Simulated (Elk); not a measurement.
Be2C:

```xyz
3
Lattice="0.0000 2.1650 2.1650 2.1650 0.0000 2.1650 2.1650 2.1650 0.0000" Properties=species:S:1:pos:R:3 pbc="T T T"
C     0.0000    0.0000    0.0000
Be    3.2475    3.2475    3.2475
Be    1.0825    1.0825    1.0825
```

Base run:

* Program: Elk 11.2.3 (patched build)
* Functional: LDA
* Potentials or basis: APW+lo
* rgkmax: 8
* k mesh: 11 × 11 × 11
* Occupations: fermi-dirac, width 0.05 eV
* Spin: no spin polarisation

Its results: band gap on the k mesh 1.28 eV, indirect (least direct gap 4.04 eV).

The run is repeated on the same cell with these changes: functional from LDA to PBEsol. What comes out?

Band gap on the k mesh 1.17 eV, indirect (least direct gap 4.10 eV).

Caveats: the mesh misses the band edges, which the band path finds closer together; some core charge leaks from the spheres.

Time and hardware: of two timed runs behind this (inputs of 3 atoms), the shorter needed 9.3 s of wall time and the longer 9.9 s, on 4 threads of AMD EPYC 7R43 (Zen 3). The hosts were shared, so the times are rough.
